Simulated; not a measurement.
# SnSeS (P3m1): notebook

Aim: see how the results for SnSeS move with the level of theory and the settings. Levels: LDA, r2SCAN. Tasks: band structure, single point, equation of state.

Everything below comes from runs of the program. Logs are shortened: lines on timing, memory, paths and dates and some standing lists are left out, and cuts for length are marked.

## (1) Starting point

The structure is trigonal, space group P3m1 (No. 156). The conventional cell has a = 3.760 Å, b = 3.760 Å, c = 6.364 Å, α = 90.00°, β = 90.00°, γ = 120.00°. Sn (site symmetry 3m) is surrounded by 3 S at 2.61 Å and 3 Se at 2.69 Å. Se (site symmetry 3m) has 3 Sn at 2.69 Å as nearest neighbours. S (site symmetry 3m) is surrounded by 3 Sn at 2.61 Å.

The cell comes from a database or a generator and needn't be the stable form of this composition.

## (2) Band structure, LDA

File input.yaml:

```yaml
crystal:
  lattice:
    - [3.76020271, 0.0, 0.0]
    - [-1.880101355, 3.2564310702, 0.0]
    - [0.0, 0.0, 6.36402501]
  atoms:
    - { symbol: Sn, position: [0.3333333333, 0.6666666667, 0.00764606] }
    - { symbol: Se, position: [0.0, 0.0, 0.7577104] }
    - { symbol: S, position: [0.6666666667, 0.3333333333, 0.23464454] }
hamiltonian:
  xc: lda
  pseudopotentials: { kind: paw }
kpoints:
  mp_grid: { grid: [8, 8, 4] }
  band_path:
    path:
      - [[0.0, 0.0, 0.0], [0.5, 0.0, 0.0], [0.3333333333, 0.3333333333, 0.0], [0.0, 0.0, 0.0], [0.0, 0.0, 0.5], [0.5, 0.0, 0.5], [0.3333333333, 0.3333333333, 0.5], [0.0, 0.0, 0.5]]
      - [[0.5, 0.0, 0.5], [0.5, 0.0, 0.0]]
      - [[0.3333333333, 0.3333333333, 0.0], [0.3333333333, 0.3333333333, 0.5]]
    npoints: 14
scf:
  occupations: { method: fermi_dirac, width: 0.05 }
  n_extra_bands: 7
output:
  forces: true
  stress: true
  eigenvalues: true
  fatbands: true
  write_density: true
  write_potential: true
  elf: true
  volumetric_format: npy
```

Potentials or basis: built-in PAW.

Run with:

```sh
dft run input.yaml --threads 2 --pin off --max-ram 5632MiB --backend cpu --events-out ev --progress --plain --runs-dir out
```

The log of the run:

```text
Warning: RAYON_NUM_THREADS=2 ignored (pool sized by the plan → 2); use --threads N
scf.n_extra_bands = 7 over 18 filled bands (N_el = 36.0): the run solves 25 bands
Engine: dft, x86_64-unknown-linux-gnu
Pseudopotentials: kind: paw
Pseudopotential: Sn, paw, valence charge 14, recommended cutoff 420 eV (normal), Sn.paw
Pseudopotential: Se, paw, valence charge 16, recommended cutoff 420 eV (normal), Se.paw
Pseudopotential: S, paw, valence charge 6, recommended cutoff 420 eV (normal), S.paw
Functional definition: SPW92
  exchange = slater_x
  correlation = pw_c
Crystal: 3 atoms, lattice volume = 77.926 Å³
Basis set: ecut = 420 eV, 1533 PW (Γ)
Bands: 25, of which v1, the nominal top of the filled ones, is band 18 counted from 1 (17 counted from 0)
Symmetry: 6 space group operations
Space group: P3m1 (ITA 156), of the structure as read, at distance tolerance 4.3e-5 Å
k-points: 35 of 256 (time reversal used)
Non-local potential: Sn, projectors of the file, l = 0: 2, l = 1: 2, l = 2: 2, l = 3: 2
Non-local potential: Se, projectors of the file, l = 0: 2, l = 1: 2, l = 2: 3, l = 3: 1
Non-local potential: S, projectors of the file, l = 0: 2, l = 1: 2, l = 2: 2
PAW form: soft (Blöchl's): semilocal exchange-correlation on the pseudo side does not see the compensation charge
PAW frozen core: Sn, regenerated for the run's functional, and the local potential with it (the file was generated under x = pbe(κ = 0.804, μ = 0.2195149727645171), c = pbe(β = 0.06672455060314922))
PAW frozen core: Se, regenerated for the run's functional, and the local potential with it (the file was generated under x = pbe(κ = 0.804, μ = 0.2195149727645171), c = pbe(β = 0.06672455060314922))
PAW frozen core: S, regenerated for the run's functional, and the local potential with it (the file was generated under x = pbe(κ = 0.804, μ = 0.2195149727645171), c = pbe(β = 0.06672455060314922))
PAW one-centre angular grid: Sn, 590 points (default); XC on 64 Gauss nodes
PAW one-centre angular grid: Se, 590 points (default); XC on 64 Gauss nodes
PAW one-centre angular grid: S, 110 points (default); XC on 64 Gauss nodes
Initial density: superposition of atomic densities (neutral atoms: chi_scale 0, normalization atom), corrected by the library's trained network
Initial wavefunctions: pseudopotential atomic-orbital guess
Functional: x = slater, c = lda
SCF iter   1: F=—  HF=-12133.330591 eV  |F-HF|=—  |Δ(HF+E_count)|=         —  Δρ=6.51e-3  dr2=3.67e-2  ethr=1.77e-3  ⟨swp⟩=6.2  Hψ=4371  notcnv=0  defer=7
preconditioner: auto → Resta (q_TF=auto, 2.399 Å⁻¹)  ε∞=2.5  [insulator: Δε(μ)=0.872 eV  Ē_g=17.228 eV  σ=0.050 eV  W_gap=1.00  n_scr=22 (ndim 8)  ℏωp=21.4 eV  f_vac=0.101  D(μ)=0.00/eV (n_scr^D=0)  ε∞_Penn≈2.5]
SCF iter   2: F=—  HF=-12133.319512 eV  |F-HF|=—  |Δ(HF+E_count)|=   1.11e-2  Δρ=2.83e-3  dr2=3.62e-3  ethr=1.02e-4  ⟨swp⟩=2.0  Hψ=1321  notcnv=0  defer=70
SCF iter   3: F=—  HF=-12133.318475 eV  |F-HF|=—  |Δ(HF+E_count)|=   1.04e-3  Δρ=1.12e-3  dr2=7.61e-4  ethr=1.01e-5  ⟨swp⟩=2.3  Hψ=1345  notcnv=0  defer=70
SCF iter   4: F=—  HF=-12133.318335 eV  |F-HF|=—  |Δ(HF+E_count)|=   1.40e-4  Δρ=2.79e-4  dr2=5.77e-5  ethr=2.11e-6  ⟨swp⟩=2.4  Hψ=1438  notcnv=0  defer=70
SCF iter   5: F=—  HF=-12133.318334 eV  |F-HF|=—  |Δ(HF+E_count)|=   4.91e-7  Δρ=5.71e-5  dr2=4.66e-6  ethr=1.60e-7  ⟨swp⟩=2.8  Hψ=1492  notcnv=0  defer=70
SCF iter   6: F=—  HF=-12133.318334 eV  |F-HF|=—  |Δ(HF+E_count)|=   3.51e-7  Δρ=2.46e-5  dr2=6.23e-7  ethr=1.29e-8  ⟨swp⟩=2.0  Hψ=1431  notcnv=0  defer=70
SCF iter   7: F=-12133.318334 eV  HF=-12133.318334 eV  |F-HF|=1.39e-8  |Δ(HF+E_count)|=   2.94e-7  Δρ=6.46e-6  dr2=7.33e-8  ethr=2.78e-10  ⟨swp⟩=13.7  Hψ=6422  notcnv=0
SCF 1 converged in 7 iterations: F = -12133.318334 eV  dr2 = 7.33e-8
NSCF: frozen V_eff on 129 k-points
SCF converged after 7 iterations
Free energy (F): -12133.318334 eV
Harris-Foulkes:  -12133.318334 eV  (|F-HF|=1.39e-8)
Internal energy: -12133.318316 eV  (E = F + TS)
E sigma→0 (E₀):  -12133.318325 eV
Entropy (-TS):   -0.000019 eV (-0.006 meV/atom)
Fermi energy:    6.621153 eV
--- Per-component energies (eV) ---
  E_band       = -535.982768
  E_kinetic    = 413.834789
  E_local      = -4420.138215  (includes V_loc(G=0)·N_el)
  E_nonlocal   = -585.992547
  E_hartree    = 2246.979297
  E_xc         = -576.793211
  E_vxc        = -282.632214  (∫ρ·V_xc dr)
  E_paw        = -6395.660372  (= ΣΔE_a)
  E_vpaw       = -155.022477  (= ΣTr[D̂ρ^β])
  E_aug_tail   = -0.000617  (compensation charges beyond the density's cutoff)
  E_ewald      = -2818.342898
  E_core_change = 2.795458  (= ΣΔE_core)
  E_smearing   = -0.000019  (= −TS)
  E_closure    = 0.000000  (closes the sum)
  Σ components = -12133.318334   (vs F -12133.318334, Δ=0.00e0)
--- Forces (eV/Å), atoms counted from 1 ---
  atom   1  Sn     0.00000000    -0.00000000    -0.02967103
  atom   2  Se     0.00000000    -0.00000000     0.08341194
  atom   3  S      0.00000000     0.00000000    -0.05371301
  max |Σ_I F_I| component: 2.79e-5 eV/Å
--- Stress (GPa, compression-positive) ---
       -2.553439       0.000000       0.000000
        0.000000      -2.553439       0.000000
        0.000000       0.000000      -1.811323
  P = ⅓ Tr σ = -2.3061 GPa (-23.061 kbar)
--- Band table (eV; the first three rows and the last of 35) ---
  k-point 0: bands = ["-40.5883", "-40.5883", "-40.5664", "-40.5664", "-40.5574", "-14.8567", "-14.8567", "-14.8166", "-14.7989", "-14.7989", "-7.5449", "-5.8117", "0.3997", "5.2470", "5.2470", "5.8617", "6.1232", "6.1232", "7.3045", "9.3000", "10.9489", "10.9489", "14.0732", "15.2435", "15.2435"]
  k-point 1: bands = ["-40.5883", "-40.5883", "-40.5664", "-40.5664", "-40.5574", "-14.8567", "-14.8567", "-14.8166", "-14.7989", "-14.7989", "-7.4997", "-5.9100", "0.6858", "5.0158", "5.2389", "5.2389", "6.1472", "6.1472", "7.9582", "9.3127", "10.8706", "10.8706", "14.2640", "15.0380", "15.0416"]
  k-point 2: bands = ["-40.5883", "-40.5883", "-40.5664", "-40.5664", "-40.5573", "-14.8567", "-14.8567", "-14.8165", "-14.7989", "-14.7989", "-7.4496", "-6.0110", "1.0285", "4.3519", "5.2312", "5.2312", "6.1712", "6.1712", "8.3778", "9.3182", "10.7951", "10.7951", "14.4111", "14.7684", "14.8777"]
  k-point 34: bands = ["-40.5880", "-40.5878", "-40.5665", "-40.5665", "-40.5569", "-14.8905", "-14.8605", "-14.8077", "-14.7889", "-14.7768", "-5.5326", "-5.2614", "-1.0950", "1.9756", "2.3518", "3.0258", "5.5079", "5.7250", "8.3762", "11.0895", "11.1094", "12.4835", "13.9013", "14.3021", "15.4929"]
```

Run time: 12 s. Hardware: 2 threads of Intel Xeon Platinum 8259CL at 2.50GHz (Skylake/Cascade Lake), shared host; peak memory 0.5 GiB.

Results:

```
Free energy             : -12133.3183 eV
Pressure                : -2.3 GPa
Largest force           : 0.083 eV/Å
Band gap on the k mesh  : 0.85 eV, indirect (least direct gap 1.18 eV)
Band gap along the path : 0.82 eV, indirect (least direct gap 1.18 eV)
```

Forces in eV/Å, atoms in the order of the input:
```
Sn   0.000  0.000 -0.030
Se   0.000  0.000  0.083
S    0.000  0.000 -0.054
```

Levels at the corners of the path, in eV from the valence-band top:
```csv
point,band 15,band 16,band 17,band 18,band 19,band 20,band 21,band 22
Γ,-0.92,-0.31,-0.05,-0.05,1.13,3.13,4.78,4.78
M,-2.64,-2.54,-0.98,-0.31,1.10,3.92,5.64,5.71
K,-3.53,-3.28,-1.34,-1.18,1.63,6.22,6.34,6.76
Γ,-0.92,-0.31,-0.05,-0.05,1.13,3.13,4.78,4.78
A,-0.94,-0.94,0.00,0.00,2.21,3.15,4.62,4.62
L,-2.46,-2.02,-0.74,-0.52,0.85,4.24,5.01,5.91
H,-3.85,-3.51,-0.61,-0.45,2.34,4.86,4.91,6.43
A,-0.94,-0.94,0.00,0.00,2.21,3.15,4.62,4.62
L,-2.46,-2.02,-0.74,-0.52,0.85,4.24,5.01,5.91
M,-2.64,-2.54,-0.98,-0.31,1.10,3.92,5.64,5.71
K,-3.53,-3.28,-1.34,-1.18,1.63,6.22,6.34,6.76
H,-3.85,-3.51,-0.61,-0.45,2.34,4.86,4.91,6.43
```

Caveat: spin-orbit coupling is left out, which moves the levels of the heavy elements; the PAW data sets come from PBE, with cores solved anew for the run's functional, which leaves a small shift of forces and pressure.

## (3) Single point, LDA, 24.42 Å³/atom (volume scaled by 0.94)

File input.yaml:

```yaml
crystal:
  lattice:
    - [3.6834423407, 0.0, 0.0]
    - [-1.8417211703, 3.1899546404, 0.0]
    - [0.0, 0.0, 6.2341104953]
  atoms:
    - { symbol: Sn, position: [0.3333333333, 0.6666666667, 0.00764606] }
    - { symbol: Se, position: [0.0, 0.0, 0.7577104] }
    - { symbol: S, position: [0.6666666667, 0.3333333333, 0.23464454] }
hamiltonian:
  xc: lda
  pseudopotentials: { kind: paw }
kpoints:
  mp_grid: { grid: [8, 8, 4] }
scf:
  occupations: { method: fermi_dirac, width: 0.05 }
output:
  forces: true
  stress: true
  eigenvalues: true
```

Potentials or basis: built-in PAW.

Run with:

```sh
dft run input.yaml --threads 2 --pin off --max-ram 5632MiB --backend cpu --events-out ev --progress --plain --runs-dir out
```

Run time: 2.8 s. Hardware: 2 threads of Intel Xeon Platinum 8259CL at 2.50GHz (Skylake/Cascade Lake), shared host; peak memory 0.45 GiB.

Results (log left out):

```
Free energy            : -12133.3245 eV
Pressure               : 2.1 GPa
Largest force          : 0.556 eV/Å
Band gap on the k mesh : 0.95 eV, indirect (least direct gap 1.41 eV)
```

Caveat: spin-orbit coupling is left out, which moves the levels of the heavy elements; the PAW data sets come from PBE, with cores solved anew for the run's functional, which leaves a small shift of forces and pressure.

(Part 1 of 2 ends here.)
